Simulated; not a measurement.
Runs of the program on TiRh. The structure is cubic, space group Pm-3m (No. 221). Conventional cell: a = 3.115 Å, b = 3.115 Å, c = 3.115 Å, α = 90.00°, β = 90.00°, γ = 90.00°. Rh (site symmetry m-3m) is surrounded by 8 Ti at 2.70 Å. Ti (site symmetry m-3m) has 8 Rh at 2.70 Å as nearest neighbours. The cell comes from a database or a generator and needn't be the stable form of this composition.

| task | level | spin | cell | k mesh | cutoff (eV) | smearing | points for each segment of the path | gap on the mesh (eV) | pressure (GPa) |
| --- | --- | --- | --- | --- | --- | --- | --- | --- | --- |
| single point | PBE | off | as given | 9 × 9 × 9 | 420 | gaussian 0.015 eV | - | none | -0.9 |
| band structure | LDA | SOC, no magnetisation | as given | 7 × 7 × 7 | 420 | fermi-dirac 0.05 eV | 14 | none | -13.4 |
| single point | PBE | off | as given | 9 × 9 × 9 | 420 | gaussian 0.017 eV | - | none | -0.9 |
| relaxation of cell and atoms | RPBE+D4 | off | relaxed | 9 × 9 × 9 | 420 | fermi-dirac 0.05 eV | - | none | 0.0 |
| band structure | r2SCAN | SOC, no magnetisation | as given | 7 × 7 × 7 | 500 | fermi-dirac 0.05 eV | 14 | none | (a) |

Alike in all rows: potentials or basis built-in PAW.

Task: Estimate the missing entries.

Result: (a) -4.8.

Caveats: the PAW data sets come from PBE, with cores solved anew for the run's functional, which leaves a small shift of forces and pressure (some runs); the plane-wave basis is chosen anew once the cell has moved, so the energies of steps on either side of that aren't comparable (some runs); pairwise dispersion overbinds metals, which lowers pressure and volume (some runs).

A k mesh can miss the band edges, and rows without SOC leave out spin-orbit coupling on Rh.

A gap of «none» marks a metal or a gap under the smearing width.

Wall time of the runs with 2 atoms in the input: PBE single point (2 runs), 0.89 to 1.1 s each; RPBE+D4 cell relaxation, 5.7 s; LDA band structure with spin-orbit coupling, 11 s; r2SCAN band structure with spin-orbit coupling, 27 s. They ran on 2 threads of Arm Neoverse V1. Launch command: `dft run input.yaml --threads 2 --pin off --max-ram 5632MiB --backend cpu --events-out ev --progress --plain --runs-dir out`. Each time covers all that its run computed. The hosts were shared, and the program was a development build.
